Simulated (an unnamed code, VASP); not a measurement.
This is a calculation of CaF2 for VASP 6.6.1.

File INCAR:

```
SYSTEM = CaF2
ALGO = Fast
EDIFF = 1E-6
ENCUT = 520
GGA = PE
ISIF = 2
ISMEAR = -1
LASPH = .TRUE.
LCHARG = .TRUE.
LELF = .TRUE.
LREAL = .FALSE.
LVHAR = .TRUE.
LWAVE = .FALSE.
NELM = 60
PREC = Accurate
SIGMA = 0.05
```

The input KPOINTS:

```
k-points
0
G
  7 7 9
  0 0 0
```

The input POSCAR:

```
CaF2
1.0
    3.5995900800      0.0000000000      0.0000000000
    0.0000000000      3.7495730000      0.0000000000
    0.0000000000      0.0000000000      3.0228940000
Ca F
1 2
Direct
    0.0000000000      0.0000000000      0.5000000000
    0.5000000000      0.0000000000      0.0000000000
    0.0000000000      0.5000000000      0.0000000000
```

Potentials or basis: VASP PAW PBE potentials, release 64 (Ca_sv, F).

Command:

```sh
$ cat potpaw_PBE.64/Ca_sv/POTCAR potpaw_PBE.64/F/POTCAR > POTCAR
$ mpirun -np 1 vasp_std > vasp.out
```

Task: Set up the same calculation for the unnamed code. Potentials there: unnamed-code PAW.

Result: As run (the cutoff follows the program's own potentials):

The input input.yaml:

```yaml
crystal:
  lattice:
    - [3.59959008, 0.0, 0.0]
    - [0.0, 3.749573, 0.0]
    - [0.0, 0.0, 3.022894]
  atoms:
    - { symbol: Ca, position: [0.0, 0.0, 0.5] }
    - { symbol: F, position: [0.5, 0.0, 0.0] }
    - { symbol: F, position: [0.0, 0.5, 0.0] }
hamiltonian:
  xc: pbe
  pseudopotentials: { kind: paw }
kpoints:
  mp_grid: { grid: [7, 7, 9] }
scf:
  occupations: { method: fermi_dirac, width: 0.05 }
output:
  forces: true
  stress: true
  eigenvalues: true
```

Potentials or basis: unnamed-code PAW.

Launch:

```console
$ dft run input.yaml --threads 2 --pin off --max-ram 5632MiB --backend cpu --events-out ev --progress --plain --runs-dir out
```

Both were run:

|  | VASP | unnamed code | unnamed code less VASP |
| --- | --- | --- | --- |
| gap on the k mesh at the Fermi level (eV) | 5.14 | 5.15 | +0.015 |
| least direct gap on the mesh (eV) | 5.65 | 5.67 | +0.015 |
| pressure (GPa) | 3.4 | 3.1 | -0.24 |
| largest component of the traceless stress (GPa) | 3.68 | 3.70 | +0.026 |

With one functional, cell and mesh, what is left measures potentials, basis and numerics.

Caveats: an odd mesh through Γ misses points on the zone boundary, where band edges often lie (VASP); odd divisions of the mesh miss points on the zone boundary, where band edges often lie, so the gap on the mesh can be too wide (unnamed code); the pressure holds a Pulay correction of +0.6 GPa for the finite cutoff (unnamed code).

Cost of the runs:

|  | VASP | unnamed code |
| --- | --- | --- |
| wall time | not given | 1.7 s |
| run on | 1 core | 2 threads |
| processor | AMD EPYC 7R43 (Zen 3) | Arm Neoverse V1 |
| launch command | `mpirun -np 1 vasp_std > vasp.out` | `dft run input.yaml --threads 2 --pin off --max-ram 5632MiB --backend cpu --events-out ev --progress --plain --runs-dir out` |

Each run was timed once on a shared host, so it is rough. A time includes anything else that the run computed. The unnamed code was a development build.
